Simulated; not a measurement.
**YTl: a single-point run**

Aim: a sound single-point run of YTl. The structure is shown as the input types it.

Program: an electronic-structure code. Level of theory: DFT, r2SCAN, all-electron LAPW, scalar-relativistic. These are calculated values, not measurements.

### Step 1. The starting structure

It takes space group Pm-3m (No. 221, cubic). The conventional cell has a = 7.088 Å, b = 7.088 Å, c = 7.088 Å, α = 90.00°, β = 90.00°, γ = 90.00°.

Structure file:

```
Y Tl
1.0
     7.08836    0.00000    0.00000
     0.00000    7.08836    0.00000
     0.00000    0.00000    7.08836
Y Tl
1 1
Direct
  0.50000 0.50000 0.50000
  0.00000 0.00000 0.00000
```

### Step 2. The run

input.yaml

```yaml
crystal:
  lattice:
    - [7.0883626, 0.0, 0.0]
    - [0.0, 7.0883626, 0.0]
    - [0.0, 0.0, 7.0883626]
  atoms:
    - { symbol: "Y", position: [0.5, 0.5, 0.5] }
    - { symbol: Tl, position: [0.0, 0.0, 0.0] }
kpoints:
  mp_grid: { grid: [11, 11, 11] }
  band_path:
    path:
      - [0.0, 0.0, 0.0]
      - [0.0, 0.5, 0.0]
      - [0.5, 0.5, 0.0]
      - [0.0, 0.0, 0.0]
      - [0.5, 0.5, 0.5]
      - [0.0, 0.5, 0.0]
      - [0.5, 0.5, 0.5]
      - [0.5, 0.5, 0.0]
    npoints: 5
scf:
  occupations: { method: fermi_dirac, width: 0.08 }
  max_iter: 100
hamiltonian:
  xc: r2scan
  pseudopotentials: { kind: all_electron, lapw: { basis_error: 0.00025 } }
output:
  forces: true
  stress: true
  eigenvalues: true
```

Command:

```console
dft run input.yaml --threads 1 --pin off --max-ram 2048MiB --backend cpu --events-out ev --progress --plain --runs-dir out
```

Log, cut to the lines that bear on the results:

```text
LAPW: plane waves up to 3.553 Å⁻¹, error target 2.5e-4 eV per atom; small_component_spin mean_spin; Y in spheres of 3.283 Å, 11 of its electrons in bands, Dirac shells []; Tl in spheres of 2.855 Å, 19 of its electrons in bands, Dirac shells []
band count auto-derived: 20, from the close of a first SCF at 19 (N_el = 30.0; filled up to band 15; 19 by the electrons, moments and atoms)
[...]
Pseudopotentials: kind: all_electron
Pseudopotential: Y, LAPW, valence charge 11, Koelling and Harmon's equation, gaussian nucleus
Pseudopotential: Tl, LAPW, valence charge 19, Koelling and Harmon's equation, gaussian nucleus
Functional definition: r2SCAN
[...]
Crystal: 2 atoms, lattice volume = 356.154 Å³
Basis set: ecut = 48.10990950732892 eV, 257 PW (Γ), exchange–correlation at level 3
Bands: 19, of which v1, the nominal top of the filled ones, is band 15 counted from 1 (14 counted from 0)
Symmetry: 48 space group operations
Space group: Pm-3m (ITA 221), of the structure as read, at distance tolerance 7.1e-5 Å
k-points: 56 of 1331
[...]
SCF iter   1: F=—  HF=-642969.465364 eV  |F-HF|=—  |Δ(HF+E_count)|=         —  Δρ=2.77e-3  dr2=2.38e-1  dr2_τ=6.62e-2  ethr=8.27e-4  ⟨swp⟩=5.4  Hψ=7183  notcnv=0
[...]
the basis was enlarged: its passes take 8.0 MiB over the memory plan, 1 of 1 planned eigensolver slots
[...]
SCF 1, on 19 bands, converged in 10 iterations: F = -642969.355828 eV; the run's SCF on all bands comes behind
[...]
Fermi energy:    0.272209 eV
[...]
--- Forces (eV/Å), atoms counted from 1 ---
  atom   1  Y     -0.00000000     0.00000000    -0.00000000
  atom   2  Tl    -0.00000000     0.00000000     0.00000000
[...]
--- Band table (eV; the first three rows and the last of 56) ---
  k-point 0: bands = ["-75.2653", "-75.2653", "-75.2653", "-46.8945", "-26.1219", "-26.1219", "-26.1219", "-13.2334", "-13.2334", "-13.2329", "-13.2329", "-13.2329", "-6.8847", "-1.3761", "0.5629", "0.5629", "0.5629", "0.5807", "0.5807"]
[...]
Of that result alone: the bands leave out some 6.520e-3 electrons a cell, over the threshold 1e-3 (by scf.eigensolver.empty_state_threshold): the first level above them, at 0.6819 eV, would hold 1.187e-2 of 2 at k-index 17, k = (0.0000, 0.2727, 0.4545) — in the run's first SCF, on fewer [...]
SCF iter   6: F=-642969.356369 eV  HF=-642969.356369 eV  |F-HF|=2.46e-8  |Δ(HF+E_count)|=   8.81e-8  Δρ=8.96e-7  dr2=1.89e-8  dr2_τ=6.09e-8  ethr=6.31e-11  ⟨swp⟩=2.0  Hψ=7452  notcnv=0
[...]
NSCF: frozen V_eff on 36 k-points
SCF converged after 16 iterations (10 of them on 19 bands)
Free energy (F): -642969.356369 eV
[...]
E sigma→0 (E₀):  -642969.227616 eV
Entropy (-TS):   -0.257505 eV (-128.752 meV/atom)
Fermi energy:    0.272015 eV
[...]
--- Forces (eV/Å), atoms counted from 1 ---
  atom   1  Y     -0.00000000     0.00000000    -0.00000000
  atom   2  Tl    -0.00000000     0.00000000    -0.00000000
[...]
--- Stress (GPa, compression-positive) ---
       -0.847336       0.000000       0.000000
        0.000000      -0.847336       0.000000
        0.000000       0.000000      -0.847336
  P = ⅓ Tr σ = -0.8473 GPa (-8.473 kbar)
--- Band table (eV; the first three rows and the last of 56) ---
[...]
```

It took 35 s on 1 thread of Arm Neoverse V2, shared host; peak memory 0.45 GiB.

### Step 3. A second look at the input

The run converged and reported no error. Convergence says nothing about whether the input makes sense.

A unit slip: numbers in bohr are taken as ångström. The shortest distance in the input is 6.14 Å, between atoms 1 (Y) and 2 (Tl).

What to do: convert the lengths to the unit that the input reads.

### Step 4. A check with that setting changed

Other changes include scf.max_iter.

Changes to input.yaml since step 2:

```diff
@@ -2,5 +2,5 @@
   lattice:
-    - [7.0883626, 0.0, 0.0]
-    - [0.0, 7.0883626, 0.0]
-    - [0.0, 0.0, 7.0883626]
+    - [3.751, 0.0, 0.0]
+    - [0.0, 3.751, 0.0]
+    - [0.0, 0.0, 3.751]
   atoms:
@@ -23,3 +23,2 @@
   occupations: { method: fermi_dirac, width: 0.08 }
-  max_iter: 100
 hamiltonian:
```

Command:

```console
dft run input.yaml --threads 1 --pin off --max-ram 2048MiB --backend cpu --events-out ev --progress --plain --runs-dir out
```

The main lines of its log:

```text
[...]
Basis set: ecut = 199.54584328934192 eV, 341 PW (Γ), exchange–correlation at level 3
[...]
k-points: 56 of 1331
[...]
SCF iter   1: F=—  HF=-642976.576538 eV  |F-HF|=—  |Δ(HF+E_count)|=         —  Δρ=9.73e-3  dr2=8.34e-2  dr2_τ=1.10e0  ethr=1.34e-4  ⟨swp⟩=3.0  Hψ=13073  notcnv=0
preconditioner: auto → Kerker (q_TF=auto, 2.803 Å⁻¹)  [metal: Δε(μ)=0.078 eV  Ē_g=16.934 eV  σ=0.080 eV  W_gap=0.23  n_scr=18 (ndim 8)  ℏωp=24.0 eV  f_vac=0.000  D(μ)=1.22/eV (n_scr^D=6)]
SCF iter   2: F=—  HF=-642976.579200 eV  |F-HF|=—  |Δ(HF+E_count)|=   2.66e-3  Δρ=9.36e-3  dr2=1.17e-1  dr2_τ=5.41e-2  ethr=1.34e-4  ⟨swp⟩=2.0  Hψ=6625  notcnv=0
[...]
SCF iter  10: F=—  HF=-642976.600481 eV  |F-HF|=—  |Δ(HF+E_count)|=   1.46e-7  Δρ=1.25e-5  dr2=9.93e-8  dr2_τ=5.32e-7  ethr=6.52e-10  ⟨swp⟩=3.0  Hψ=6572  notcnv=0
SCF iter  11: F=-642976.600481 eV  HF=-642976.600481 eV  |F-HF|=4.89e-9  |Δ(HF+E_count)|=   7.45e-9  Δρ=5.42e-6  dr2=2.13e-8  dr2_τ=4.81e-9  ethr=1.60e-10  ⟨swp⟩=3.0  Hψ=6587  notcnv=0
[...]
SCF converged after 11 iterations
Free energy (F): -642976.600481 eV
[...]
E sigma→0 (E₀):  -642976.587931 eV
[...]
Fermi energy:    15.962222 eV
[...]
  P = ⅓ Tr σ = 1.4667 GPa (14.667 kbar)
[...]
```

Run time: 37 s. Hardware: 1 thread of Arm Neoverse V2, shared host; peak memory 0.53 GiB.

```tsv
run	ending	energy change	pressure (GPa)	gap (eV)	force (eV/Å)	cycles	time
first try	converged	+3.62 eV/atom	-0.8	0.00	0.00	16	35 s
second try	converged	0	1.5	0.00	0.00	11	37 s
```

### Step 5. Outcome

| quantity | value |
| --- | --- |
| first try | converged, 16 SCF cycles |
| fault in the input | bohr typed as ångström |
| second try | converged, 11 SCF cycles |
| total energy | -642976.6005 eV |
| pressure | 1.47 GPa |
| gap on the mesh | none (metal on this mesh) |
| largest force | 0.000 eV/Å |

Both runs converge, but the first lies +3.62 eV/atom from the second; in the second, the pressure goes from -0.8 to 1.5 GPa. Only the second answers the question as it was meant.
